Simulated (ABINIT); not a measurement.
# TaF3 (Pm-3m) in ABINIT: single point with PBEsol

Aim: the single point of TaF3 with PBEsol.

All numbers are computed with ABINIT 10.8.3 (patched build); they aren't measurements. Logs are shortened: lines on timing, memory, paths and dates and some standing lists are left out, and cuts for length are marked. The log counts tension as positive stress, the text compression.

## Step 1: The undisturbed crystal

The structure is cubic, space group Pm-3m (No. 221). Conventional cell: a = 3.901 Å, b = 3.901 Å, c = 3.901 Å, α = 90.00°, β = 90.00°, γ = 90.00°. Around Ta (site symmetry m-3m) lie 6 F at 1.95 Å. Around F (site symmetry 4/mmm) lie 2 Ta at 1.95 Å.

## Step 2: Single point, PBEsol (atoms moved at random, drawn with an rms of 0.05 Å)

run.abi reads:

```
# Pseudopotentials
pp_dirpath "./"
pseudos "Ta.upf, F.upf"

# Structure
acell 3*1.0
rprim
     7.3721995574     0.0000000000     0.0000000000
     0.0000000000     7.3721995574     0.0000000000
     0.0000000000     0.0000000000     7.3721995574
ntypat 2
znucl 73 9
natom 4
typat 1 2 2 2
xred
    -0.0116000000    -0.0071340000    -0.0014790000
    -0.0018470000    -0.0108360000     0.5063650000
    -0.0039340000     0.5067450000     0.0090980000
     0.4914150000    -0.0151710000     0.0077100000
chkprim 0
chksymtnons 0
tolsym 1.0e-6

# Plane-wave basis
ecut 42.0

# k points
kptopt 1
ngkpt 7 7 7
nshiftk 1
shiftk 0.0 0.0 0.0

# Exchange and correlation
ixc -116133

# Bands and occupations
nband 21
occopt 3
tsmear 0.00183747

# SCF cycle
nstep 100
tolvrs 1.0e-10

# Output
iomode 3
prtwf 0
prtden 0
prteig 0
prtebands 0
```

Potentials or basis: PseudoDojo NC SR PBEsol v0.4.1 standard.

On the command line:

```bash
abinit run.abi > log 2>&1
```

run.abo:

```text
.Version 10.8.3 of ABINIT
 Symmetries : space group P1 (#  1); Bravais aP (primitive triclinic)
================================================================================
 Values of the parameters that define the memory need of the present run
     intxc =       0    ionmov =       0      iscf =       7    lmnmax =       8
     lnmax =       8     mgfft =      45  mpssoang =       4    mqgrid =    3001
     natom =       4  nloc_mem =       1    nspden =       1   nspinor =       1
    nsppol =       1      nsym =       1    n1xccc =    2501    ntypat =       2
    occopt =       3   xclevel =       2
       mpw =        5227          nfft =       91125          nkpt =         172
================================================================================
================================================================================

--------------------------------------------------------------------------------
------------- Echo of variables that govern the present computation ------------
--------------------------------------------------------------------------------
 -outvars: echo values of preprocessed input variables --------
            acell      1.0000000000E+00  1.0000000000E+00  1.0000000000E+00 Bohr
              amu      1.80947900E+02  1.89984032E+01
          chkprim           0
      chksymtnons           0
             ecut      4.20000000E+01 Hartree
                       outvar_i_n : Printing only first  50 k-points.
              ixc     -116133
                       outvar_i_n : Printing only first  50 k-points.
         kptrlatt        7    0    0      0    7    0      0    0    7
          kptrlen      5.16053969E+01
            natom           4
            nband          21
            ngfft          45      45      45
             nkpt         172
            nstep         100
             nsym           1
           ntypat           2
                       prtocc : prtvol=0, do not print more k-points.
           occopt           3
           prtden           0
        prtebands           0
           prteig           0
            prtwf           0
            rprim      7.3721995574E+00  0.0000000000E+00  0.0000000000E+00
                       0.0000000000E+00  7.3721995574E+00  0.0000000000E+00
                       0.0000000000E+00  0.0000000000E+00  7.3721995574E+00
          spgroup           1
           tolsym      1.00000000E-06
           tolvrs      1.00000000E-10
           tsmear      1.83747000E-03 Hartree
            typat      1  2  2  2
                       outvars : Printing only first  50 k-points.
           xangst     -4.5253919969E-02 -2.7831160781E-02 -5.7698747961E-03
                      -7.2055163951E-03 -4.2273403171E-02  1.9754311367E+00
                      -1.5347320790E-02  1.9769135927E+00  3.5493117576E-02
                       1.9171081967E+00 -5.9185105160E-02  3.0078251980E-02
            xcart     -8.5517514866E-02 -5.2593271642E-02 -1.0903483145E-02
                      -1.3616452583E-02 -7.9885154404E-02  3.7330238289E+00
                      -2.9002233059E-02  3.7358252647E+00  6.7072271573E-02
                       3.6228094455E+00 -1.1184363949E-01  5.6839658588E-02
             xred     -1.1600000000E-02 -7.1340000000E-03 -1.4790000000E-03
                      -1.8470000000E-03 -1.0836000000E-02  5.0636500000E-01
                      -3.9340000000E-03  5.0674500000E-01  9.0980000000E-03
                       4.9141500000E-01 -1.5171000000E-02  7.7100000000E-03
            znucl       73.00000    9.00000

================================================================================

 chkinp: Checking input parameters for consistency.

================================================================================
== DATASET  1 ==================================================================

--- !DatasetInfo
iteration_state: {dtset: 1, }
dimensions: {natom: 4, nkpt: 172, mband: 21, nsppol: 1, nspinor: 1, nspden: 1, mpw: 5227, }
cutoff_energies: {ecut:  42.0, pawecutdg:  -1.0, }
electrons: {nelect:   3.40000000E+01, charge:   0.00000000E+00, occopt:   3.00000000E+00, tsmear:   1.83747000E-03, }
meta: {optdriver: 0, ionmov: 0, optcell: 0, iscf: 7, paral_kgb: 0, }
...

 Real(R)+Recip(G) space primitive vectors, cartesian coordinates (Bohr,Bohr^-1):
 R(1)=  7.3721996  0.0000000  0.0000000  G(1)=  0.1356447  0.0000000  0.0000000
 R(2)=  0.0000000  7.3721996  0.0000000  G(2)=  0.0000000  0.1356447  0.0000000
 R(3)=  0.0000000  0.0000000  7.3721996  G(3)=  0.0000000  0.0000000  0.1356447
 Unit cell volume ucvol=  4.0067408E+02 bohr^3
 Angles (23,13,12)=  9.00000000E+01  9.00000000E+01  9.00000000E+01 degrees

 getcut: wavevector=  0.0000  0.0000  0.0000  ngfft=  45  45  45
         ecut(hartree)=     42.000   => boxcut(ratio)=   2.04581

--- Pseudopotential description ------------------------------------------------
- pspini: atom type   1  psp file is ./Ta.upf
12 -116133 3 -1 1432                          pspcod,pspxc,lmax,lloc,mmax
     nproj     2     2     2     2

- pspini: atom type   2  psp file is ./F.upf
12 -116133 2 -1 832                           pspcod,pspxc,lmax,lloc,mmax
     nproj     2     2     1     0

   1.23768628E+03                                ecore*ucvol(ha*bohr**3)
--------------------------------------------------------------------------------

================================================================================

--- !BeginCycle
iteration_state: {dtset: 1, }
solver: {iscf: 7, nstep: 100, nline: 4, wfoptalg: 0, }
tolerances: {tolvrs: 1.00E-10, }
...

     iter   Etot(hartree)      deltaE(h)  residm     vres2
 ETOT  1  -138.62670895669    -1.386E+02 1.871E-01 2.202E+02
 ETOT  2  -138.72170219082    -9.499E-02 2.576E-02 3.212E+02
 ETOT  3  -138.83308646607    -1.114E-01 8.362E-03 2.687E+00
 ETOT  4  -138.83334420184    -2.577E-04 4.902E-03 5.378E-01
 ETOT  5  -138.83334494864    -7.468E-07 3.152E-03 8.741E-02
 ETOT  6  -138.83335099054    -6.042E-06 2.271E-03 4.889E-02
 ETOT  7  -138.83335815704    -7.166E-06 9.417E-04 1.012E-02
 ETOT  8  -138.83335854134    -3.843E-07 1.689E-03 8.061E-04
 ETOT  9  -138.83335856099    -1.964E-08 6.331E-04 2.829E-05
 ETOT 10  -138.83335856620    -5.212E-09 1.021E-03 7.511E-07
 ETOT 11  -138.83335856626    -6.676E-11 4.585E-04 1.919E-07
 ETOT 12  -138.83335856627    -6.111E-12 1.152E-03 6.111E-08
 ETOT 13  -138.83335856628    -8.868E-12 5.736E-04 1.032E-08
 ETOT 14  -138.83335856628    -3.496E-12 1.351E-03 3.957E-10
 ETOT 15  -138.83335856628    -1.108E-12 5.612E-04 7.030E-11

 At SCF step   15       vres2   =  7.03E-11 < tolvrs=  1.00E-10 =>converged.

 Cartesian components of stress tensor (hartree/bohr^3)
  sigma(1 1)= -6.56792628E-04  sigma(3 2)=  4.36964952E-06
  sigma(2 2)= -6.91870172E-04  sigma(3 1)=  6.51989765E-06
  sigma(3 3)= -6.66816939E-04  sigma(2 1)=  1.88755832E-06

--- !ResultsGS
iteration_state: {dtset: 1, }
comment   : Summary of ground state results
lattice_vectors:
- [  7.3721996,   0.0000000,   0.0000000, ]
- [  0.0000000,   7.3721996,   0.0000000, ]
- [  0.0000000,   0.0000000,   7.3721996, ]
lattice_lengths: [   7.37220,    7.37220,    7.37220, ]
lattice_angles: [ 90.000,  90.000,  90.000, ] # degrees, (23, 13, 12)
lattice_volume:   4.0067408E+02
convergence: {deltae: -1.108E-12, res2:  7.030E-11, residm:  5.612E-04, diffor: null, }
etotal    :  -1.38833359E+02
entropy   :   0.00000000E+00
fermie    :   2.78264408E-01
cartesian_stress_tensor: # hartree/bohr^3
- [ -6.56792628E-04,   1.88755832E-06,   6.51989765E-06, ]
- [  1.88755832E-06,  -6.91870172E-04,   4.36964952E-06, ]
- [  6.51989765E-06,   4.36964952E-06,  -6.66816939E-04, ]
pressure_GPa:   1.9766E+01
xred      :
- [ -1.1600E-02,  -7.1340E-03,  -1.4790E-03, Ta]
- [ -1.8470E-03,  -1.0836E-02,   5.0636E-01,  F]
- [ -3.9340E-03,   5.0675E-01,   9.0980E-03,  F]
- [  4.9141E-01,  -1.5171E-02,   7.7100E-03,  F]
cartesian_forces: # hartree/bohr
- [  1.15578516E-02,   3.18974044E-02,   2.41167632E-02, ]
- [ -2.44153434E-03,   1.35950876E-03,  -1.93472007E-02, ]
- [ -1.94832602E-03,  -3.56110018E-02,  -2.49769836E-03, ]
- [ -7.16799122E-03,   2.35408865E-03,  -2.27186414E-03, ]
force_length_stats: {min:   7.87928919E-03, max:   4.16250719E-02, mean:   2.62009889E-02, }
...

 Integrated electronic density in atomic spheres:
 ------------------------------------------------
 Atom  Sphere_radius  Integrated_density
    1        2.00000          9.41777355
    2        2.00000          7.22679997
    3        2.00000          7.23087018
    4        2.00000          7.22894138
================================================================================

 ----iterations are completed or convergence reached----

 Mean square residual over all n,k,spin=   34.109E-08; max=  56.118E-05
 reduced coordinates (array xred) for    4 atoms
      -0.011600000000     -0.007134000000     -0.001479000000
      -0.001847000000     -0.010836000000      0.506365000000
      -0.003934000000      0.506745000000      0.009098000000
       0.491415000000     -0.015171000000      0.007710000000
 rms dE/dt=  1.2509E-01; max dE/dt=  2.6254E-01; dE/dt below (all hartree)
    1      -0.085203500132     -0.235148632429     -0.177801121460
    2       0.018002766532     -0.010017171579      0.142623893827
    3       0.014366736346      0.262536810292      0.018406000171
    4       0.052847149830     -0.017349412969      0.016741105211

 cartesian coordinates (angstrom) at end:
    1     -0.04525391996936    -0.02783116078116    -0.00576987479609
    2     -0.00720551639512    -0.04227340317138     1.97543113666251
    3     -0.01534732078961     1.97691359266151     0.03549311757597
    4      1.91710819670200    -0.05918510515993     0.03007825197964

 cartesian forces (hartree/bohr) at end:
    1      0.01155785157643     0.03189740442147     0.02411676318757
    2     -0.00244153434101     0.00135950876388    -0.01934720069354
    3     -0.00194832601725    -0.03561100183460    -0.00249769835861
    4     -0.00716799121817     0.00235408864925    -0.00227186413543
 frms,max,avg= 1.6968184E-02 3.5611002E-02  -4.460E-07 -7.323E-07  1.021E-06 h/b

 cartesian forces (eV/Angstrom) at end:
    1      0.59432862404760     1.64023048359298     1.24013382478281
    2     -0.12554874371432     0.06990875143830    -0.99487306021582
    3     -0.10018695199305    -1.83119134048035    -0.12843681361888
    4     -0.36859292834023     0.12105210544906    -0.11682395094811
 frms,max,avg= 8.7253911E-01 1.8311913E+00  -2.294E-05 -3.765E-05  5.253E-05 e/A
 length scales=  1.000000000000  1.000000000000  1.000000000000 bohr
              =  0.529177210544  0.529177210544  0.529177210544 angstroms
 Fermi (or HOMO) energy (hartree) =   0.27826   Average Vxc (hartree)=  -0.34488
 Eigenvalues (hartree) for nkpt= 172  k points:
 kpt#   1, nband= 21, wtk=  0.00292, kpt=  0.0000  0.0000  0.0000 (reduced coord)
  -2.30045   -1.08272   -1.08199   -1.08146   -0.78295   -0.77139   -0.77112   -0.09627
  -0.09593   -0.09563   -0.06169   -0.06155   -0.06129   -0.06072   -0.06048   -0.06042
   0.23288    0.23319    0.23373    0.26043    0.37413
      occupation numbers for kpt#   1
   2.00000    2.00000    2.00000    2.00000    2.00000    2.00000    2.00000    2.00000
   2.00000    2.00000    2.00000    2.00000    2.00000    2.00000    2.00000    2.00000
   2.00000    2.00000    2.00000    1.99988    0.00000
 prteigrs : prtvol=0 or 1, do not print more k-points.

--- !EnergyTerms
iteration_state     : {dtset: 1, }
comment             : Components of total free energy in Hartree
kinetic             :  6.62459632403815E+01
hartree             :  4.67757444842610E+01
xc                  : -3.10822700291689E+01
Ewald energy        : -7.59253340442984E+01
psp_core            :  3.08901010350419E+00
local_psp           : -1.44515056644972E+02
non_local_psp       : -3.42022243613285E+00
internal            : -1.38832165326425E+02
'-kT*entropy'       : -1.19323985847117E-03
total_energy        : -1.38833358566284E+02
total_energy_eV     : -3.77784814377393E+03
band_energy         : -1.69115156970506E+01
...

 Cartesian components of stress tensor (hartree/bohr^3)
  sigma(1 1)= -6.56792628E-04  sigma(3 2)=  4.36964952E-06
  sigma(2 2)= -6.91870172E-04  sigma(3 1)=  6.51989765E-06
  sigma(3 3)= -6.66816939E-04  sigma(2 1)=  1.88755832E-06

-Cartesian components of stress tensor (GPa)         [Pressure=  1.9766E+01 GPa]
- sigma(1 1)= -1.93235063E+01  sigma(3 2)=  1.28559527E-01
- sigma(2 2)= -2.03555232E+01  sigma(3 1)=  1.91822011E-01
- sigma(3 3)= -1.96184317E+01  sigma(2 1)=  5.55338830E-02

== END DATASET(S) ==============================================================
================================================================================

 -outvars: echo values of variables after computation  --------
            acell      1.0000000000E+00  1.0000000000E+00  1.0000000000E+00 Bohr
           etotal     -1.3883335857E+02
            fcart      1.1557851576E-02  3.1897404421E-02  2.4116763188E-02
                      -2.4415343410E-03  1.3595087639E-03 -1.9347200694E-02
                      -1.9483260173E-03 -3.5611001835E-02 -2.4976983586E-03
                      -7.1679912182E-03  2.3540886492E-03 -2.2718641354E-03
            rprim      7.3721995574E+00  0.0000000000E+00  0.0000000000E+00
                       0.0000000000E+00  7.3721995574E+00  0.0000000000E+00
                       0.0000000000E+00  0.0000000000E+00  7.3721995574E+00
           strten     -6.5679262846E-04 -6.9187017179E-04 -6.6681693863E-04
                       4.3696495182E-06  6.5198976464E-06  1.8875583183E-06
           xangst     -4.5253919969E-02 -2.7831160781E-02 -5.7698747961E-03
                      -7.2055163951E-03 -4.2273403171E-02  1.9754311367E+00
                      -1.5347320790E-02  1.9769135927E+00  3.5493117576E-02
                       1.9171081967E+00 -5.9185105160E-02  3.0078251980E-02
             xred     -1.1600000000E-02 -7.1340000000E-03 -1.4790000000E-03
                      -1.8470000000E-03 -1.0836000000E-02  5.0636500000E-01
                      -3.9340000000E-03  5.0674500000E-01  9.0980000000E-03
                       4.9141500000E-01 -1.5171000000E-02  7.7100000000E-03
 Calculation completed.
```

Wall time 14 min (1 thread of Arm Neoverse V2, shared host); peak memory 0.36 GiB.

Results:

| Quantity | Value |
| --- | --- |
| Free energy | -3777.8481 eV |
| Pressure | 19.8 GPa |
| Largest force | 2.140 eV/Å |
| Band gap on the k mesh | none (metal or under the smearing width) |
| Valence electrons inside the program's atomic spheres | Ta 9.42; F 7.23 |

Forces on the atoms (eV/Å):
```
Ta   0.594  1.640  1.240
F   -0.126  0.070 -0.995
F   -0.100 -1.831 -0.128
F   -0.369  0.121 -0.117
```
